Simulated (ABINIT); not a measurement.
MoSe2, a slab with vacuum:

```
Mo Se
1.0
     3.32106    0.00000    0.00000
    -1.66053    2.87612    0.00000
     0.00000    0.00000   22.89381
Mo Se
2 4
Cartesian
  0.0000 1.9174 19.5047
  1.6605 0.9587 3.3891
  1.6605 0.9587 17.8517
  0.0000 1.9174 1.7345
  1.6605 0.9587 21.1594
  0.0000 1.9174 5.0421
```

Base run:

* Program: ABINIT 10.8.3 (patched build)
* Functional: PBE
* Potentials or basis: JTH PAW PBE v2.0
* Cutoff: 408 eV
* k mesh: 9 × 9 × 2
* Occupations: fermi-dirac, width 0.05 eV
* Spin: no spin polarisation

Its results: band gap on the k mesh 1.29 eV, indirect (least direct gap 1.40 eV); largest force 0.280 eV/Å.

**Question.** The run is repeated on the same cell with these changes: functional from PBE to r2SCAN; cutoff from 408 eV to 490 eV; fine-grid cutoff from 816.342 eV to 979.61 eV. What comes out?

**Answer.** Band gap on the k mesh 1.37 eV, indirect (least direct gap 1.50 eV); largest force 0.063 eV/Å.

Caveats: meta-GGAs are numerically delicate in the vacuum of a slab (some runs); the PAW data sets were made with another functional, which shifts forces and pressure a little (some runs).

Wall times with 6 atoms in the input: PBE single point, 10 min on one thread of Intel Xeon Platinum 8259CL (Skylake/Cascade Lake); r2SCAN band structure, 15 min on 4 MPI ranks of Intel Xeon 6975P-C (Granite Rapids). The times give a sense of scale, and aren't a controlled comparison. The hosts were shared with other jobs.
